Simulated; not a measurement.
**Compressing MnPt: a fit and a missing row**

MnPt, P4/mmm, a = 2.936 Å, c = 3.509 Å. The structure is a COD entry; whether it is the stable form wasn't checked. The program: PBE, PAW, 420 eV, Γ-centred 14×14×12 mesh on 2 atoms, Gaussian smearing 0.10 eV; collinear spin, largest moment 3.9 μB. Shape and atoms are relaxed at each volume; pressure is positive in compression.

| V (Å³/atom) | P (GPa) |
| --- | --- |
| 13.312 | 25.28 |
| 13.766 | ? |
| 14.220 | 11.57 |
| 14.674 | 5.52 |
| 15.127 | 0.03 |
| 15.581 | -4.66 |
| 16.035 | -8.62 |
| 16.640 | -12.83 |

Task: Take V0 = 15.127 Å³/atom, count pressures from its P0 = 0.03 GPa, fit the third-order Birch–Murnaghan form to the other rows, and predict the missing pressure.

Result: With the Eulerian strain f = ½[(V0/V)^(2/3) − 1] and y = (P − P0)/[3f(1 + 2f)^(5/2)], the form is the line y = B0 + 1.5 B0 (B0′ − 4) f. Rows (f, y): 0.04447, 153.0; 0.02104, 164.9; 0.01024, 169.9; -0.00976, 168.3; -0.01906, 166.7; -0.03079, 163.2. Means f = 0.002690, y = 164.33; Σ(Δf)² = 0.003888, ΣΔfΔy = -0.4840; the slope is their ratio. y = 164.7 − 124.5 f GPa, so B0 = 164.7 GPa and B0′ = 4 + 2 × (-124.5)/(3 × 164.7) = 3.50. At V = 13.766, f = 0.03244, y = 160.66 and P = 18.33 GPa. The run gave 18.39 GPa, so the fit is 0.06 GPa too low, within the rms miss on the fitted rows (0.47 GPa). Note that the largest moment runs from 3.41 to 4.01 μB along the series. With a term in f² added B0′ becomes 3.91, so this figure hangs on the form.

The largest moment runs from 3.41 to 4.01 μB along the series, so B0 and B0′ hold the change of the moment too.

Only parallel moments were tried here. The moments are parallel here; the real alloy orders antiferromagnetically, with another cell and stiffness. Spin–orbit coupling is left out, which can shift energies with elements as heavy as these.

Wall times with 2 atoms in the input, where recorded: PBE fixed-volume relaxation (7 runs), 52 s to 2 min each on one thread of AMD EPYC 7R43 (Zen 3); PBE cell relaxation, 2.1 min on one thread of Arm Neoverse V1. Launch command: `dft run input.yaml --threads 1 --pin off --max-ram 2560MiB --backend cpu --events-out ev --progress --plain --runs-dir out`. Each time covers all that its run computed. The hosts were shared with other jobs. The program was a development build.
